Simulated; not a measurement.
Input, command and steps of a relaxation.

```yaml
crystal:
  lattice:
    - [-1.9500140324, 1.9500140324, 4.5636173559]
    - [1.9500140324, -1.9500140324, 4.5636173559]
    - [1.9500140324, 1.9500140324, -4.5636173559]
  atoms:
    - { symbol: Zr, position: [0.0, 0.0, 0.0] }
    - { symbol: Ga, position: [0.5, 0.5, 0.0] }
    - { symbol: Ga, position: [0.75, 0.25, 0.5] }
    - { symbol: Ga, position: [0.25, 0.75, 0.5] }
basis:
  ecutwfc: 420
kpoints:
  mp_grid: { grid: [14, 14, 14] }
hamiltonian:
  xc: pbesol
scf:
  occupations: { method: gaussian, width: 0.1 }
output:
  forces: true
  stress: true
  eigenvalues: true
relax:
  adjacent_minimum: "off"
  f_tol: 0.01
  max_steps: 30
  cell: { stress_tol: 0.1, fix: [volume] }
```

```bash
dft run input.yaml --threads 1 --pin off --max-ram 2560MiB --backend cpu --events-out ev --progress --plain --runs-dir out
```

All numbers below come from DFT PBEsol, scalar-relativistic, plane waves, PAW.

The volume is held at 1.03 times that of the relaxed cell.

Of 4 frames 3 are shown, positions in Å and forces in eV/Å; the SCF threshold varies from step to step. Steps run on the plane waves of an earlier cell, with a Pulay correction in the pressure. The basis is chosen afresh for the last frame, the zero of the energies, and at times for earlier ones too; energy and pressure step there, also at an unchanged geometry.

```xyz
4
Lattice="-1.9500 1.9500 4.5636 1.9500 -1.9500 4.5636 1.9500 1.9500 -4.5636" Properties=species:S:1:pos:R:3:forces:R:3 pbc="T T T" step=1 free_energy_over_end_meV_per_atom=0.03 pressure_GPa=-3.06
Zr    0.0000    0.0000    0.0000    0.0000    0.0000    0.0000
Ga    0.0000    0.0000    4.5636    0.0000    0.0000    0.0000
Ga    0.0000    1.9500    2.2818    0.0000    0.0000    0.0000
Ga    1.9500    0.0000    2.2818    0.0000    0.0000    0.0000
4
Lattice="-1.9474 1.9474 4.5758 1.9474 -1.9474 4.5758 1.9474 1.9474 -4.5758" Properties=species:S:1:pos:R:3:forces:R:3 pbc="T T T" step=2 free_energy_over_end_meV_per_atom=0.02 pressure_GPa=-3.03
Zr    0.0000    0.0000    0.0000    0.0000    0.0000    0.0000
Ga    0.0000    0.0000    4.5758    0.0000    0.0000    0.0000
Ga    0.0000    1.9474    2.2879    0.0000    0.0000    0.0000
Ga    1.9474    0.0000    2.2879    0.0000    0.0000    0.0000
4
Lattice="-1.9485 1.9485 4.5708 1.9485 -1.9485 4.5708 1.9485 1.9485 -4.5708" Properties=species:S:1:pos:R:3:forces:R:3 pbc="T T T" step=4 free_energy_over_end_meV_per_atom=0.00 pressure_GPa=-3.04
Zr    0.0000    0.0000    0.0000    0.0000    0.0000    0.0000
Ga    0.0000    0.0000    4.5708    0.0000    0.0000    0.0000
Ga    0.0000    1.9485    2.2854    0.0000    0.0000    0.0000
Ga    1.9485    0.0000    2.2854    0.0000    0.0000    0.0000
```

Time: 2.1 min on 1 thread of Arm Neoverse V1, with other jobs on the host, peak memory 0.67 GiB.